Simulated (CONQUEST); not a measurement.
ZnSe (Stilleite) under changes of volume

One of the cells (22.757 Å³/atom); the others are scaled copies at fixed shape and fractional positions:

```
CELL_PARAMETERS angstrom
4.00760 0.00000 0.00000
0.00000 4.00760 0.00000
0.00000 0.00000 5.66760
ATOMIC_POSITIONS crystal
Se 0.00000 0.50000 0.25000
Se 0.50000 0.00000 0.75000
Zn 0.00000 0.00000 0.00000
Zn 0.50000 0.50000 0.50000
```

| Property | Result |
| --- | --- |
| Program | CONQUEST 1.3 |
| Functional | PBEsol |
| Potentials or basis | PseudoDojo NC PBEsol, DZP, grid of 40 × 40 × 60 points |
| k mesh | 7 × 7 × 5 |
| Occupations | fermi-dirac, width 0.05 eV |
| Spin | no spin polarisation |

```tsv
volume (Å³/atom)	energy over the lowest point (meV/atom)	pressure (GPa)	gap on the mesh (eV)
21.391	?	?	?
21.846	14.25	3.8	1.60
22.301	5.58	2.3	1.49
22.757	0.94	1.0	1.39
23.212	0.00	-0.3	1.30
23.667	2.40	-1.4	1.21
24.122	7.76	-2.5	1.13
```

What does the run at 21.391 Å³/atom give?

Energy over the lowest point 27.62 meV/atom; pressure 5.6 GPa; gap on the mesh 1.71 eV.

Worked out: A Birch-Murnaghan fit of order 3 (a polynomial in V^(-2/3)) to the other rows has its minimum at 23.11 Å³/atom with B0 = V·E''(V) = 61 GPa and B' = 4.1. It gives 27.44 meV/atom at 21.391 Å³/atom, against the run's 27.62, and -dE/dV = 5.5 GPa, against 5.6. A straight line through the other rows of the gap, of slope -4.73 eV per unit of ln V, extrapolates to 1.69 eV, against the run's 1.71.

Energies are extrapolated to zero smearing.

Caveats: an odd mesh through Γ misses points on the zone boundary, where band edges often lie; the basis of atomic orbitals isn't converged, which shifts pressures, moduli and gaps; the run breaks the cell's symmetry a little (some runs). Spin-orbit coupling on Se is left out.

Time and hardware: 7 timed runs behind this (PBEsol equation of state) took 44 to 57 s of wall time each (median 54 s), on one thread of AMD EPYC 7R43 (Zen 3). Launch command: `OMP_NUM_THREADS=1 Conquest`. The hosts were shared with other jobs.
